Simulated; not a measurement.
# YGe2Ru2: levels along high-symmetry lines

```
Y Ge Ru
1.0
    -2.11250    2.11250    4.91850
     2.11250   -2.11250    4.91850
     2.11250    2.11250   -4.91850
Y Ge Ru
1 2 2
Direct
  0.00000 0.00000 0.00000
  0.37100 0.37100 0.00000
  0.62900 0.62900 0.00000
  0.75000 0.25000 0.50000
  0.25000 0.75000 0.50000
```

Atom numbers follow the list: Y1, Ge2, Ge3, Ru4, Ru5.

The cell is COD entry 1538035, as deposited and not checked against the literature; nothing was relaxed.

Spin polarisation is left out, and whether a magnetic state lies lower isn't shown here.

Level of theory: DFT, PBE, all-electron LAPW, scalar-relativistic.

Sampling and basis: a Γ-centred 7×7×9 k mesh, Fermi–Dirac smearing of 0.08 eV, basis error target 0.5 meV/atom, no spin polarisation; this mesh doesn't keep the crystal's whole symmetry, which leaves small spurious terms.

Points in fractions of the reciprocal vectors of this cell: Γ (0, 0, 0), X (0, 0, 0.5), P (0.25, 0.25, 0.25), N (0, 0.5, 0), M (0.5, 0.5, -0.5), S (0.296, 0.704, -0.296), S0 (-0.296, 0.296, 0.296). The path joins them by straight lines in the order Γ–X–P–N–Γ–M–S–S0–Γ; legs that retrace an earlier one aren't tabulated. Energies are in eV from the Fermi level.

Q: Metal or insulator at this level of theory?

A: No gap opens: metallic or semimetallic.

Q: Tabulate bands 66 to 71, counted from the lowest band of the run, along the path.

A: 
```
k (1/Å)  point  band 66  band 67  band 68  band 69  band 70  band 71
   0.00      Γ    -0.57    -0.40    -0.40    -0.07     0.03     1.30
   0.26           -0.58    -0.55    -0.46    -0.31    -0.06     1.50
   0.53           -0.85    -0.84    -0.70    -0.58    -0.04     1.23
   0.79           -1.24    -0.99    -0.68    -0.50    -0.16     1.48
   1.05      X    -1.90    -0.68    -0.56    -0.50    -0.40     1.59
   1.13           -1.91    -0.68    -0.57    -0.50    -0.40     1.61
   1.21           -1.91    -0.68    -0.60    -0.49    -0.41     1.64
   1.29           -1.91    -0.68    -0.64    -0.49    -0.42     1.69
   1.37      P    -1.91    -0.67    -0.67    -0.48    -0.42     1.73
   1.56           -1.73    -0.88    -0.86    -0.30     0.03     1.75
   1.74           -1.52    -1.02    -0.94    -0.22     0.64     1.95
   1.93           -1.37    -1.24    -0.94    -0.25     0.93     2.36
   2.11      N    -1.55    -1.49    -0.77    -0.27     0.88     2.67
   2.32           -1.35    -1.23    -0.76    -0.24     1.00     1.67
   2.52           -0.91    -0.70    -0.64    -0.25     0.65     1.32
   2.72           -0.55    -0.54    -0.37    -0.16     0.12     1.41
   2.92      Γ    -0.57    -0.40    -0.40    -0.07     0.03     1.30
   3.08           -0.40    -0.32    -0.32     0.02     0.51     1.30
   3.24           -0.11    -0.11     0.02     0.09     1.30     1.33
   3.40            0.02     0.15     0.15     0.79     1.30     2.01
   3.56      M     0.02     0.28     0.28     1.23     1.30     2.27
   3.71           -0.17    -0.11     0.10     1.37     1.56     2.33
   3.87           -0.78    -0.46    -0.29     1.34     1.99     2.49
   4.02           -1.19    -0.93    -0.77     1.20     1.82     2.56
   4.17      S    -1.39    -1.30    -1.27     1.09     1.31     1.82
   4.34           -1.56    -1.42    -1.16     0.41     0.98     2.25
   4.52           -1.55    -1.49    -0.77    -0.27     0.88     2.67
   4.69           -1.56    -1.42    -1.16     0.41     0.98     2.25
   4.86     S0    -1.39    -1.30    -1.27     1.09     1.31     1.82
   5.08           -1.52    -1.30    -1.25     0.77     0.78     1.11
   5.30           -0.96    -0.89    -0.85    -0.12     0.32     1.40
   5.52           -0.63    -0.58    -0.39    -0.25    -0.02     1.47
   5.74      Γ    -0.57    -0.40    -0.40    -0.07     0.03     1.30
```

The run behind this (5 atoms in its input) took 2.2 min on 2 threads (processor not recorded). The program was a development build.
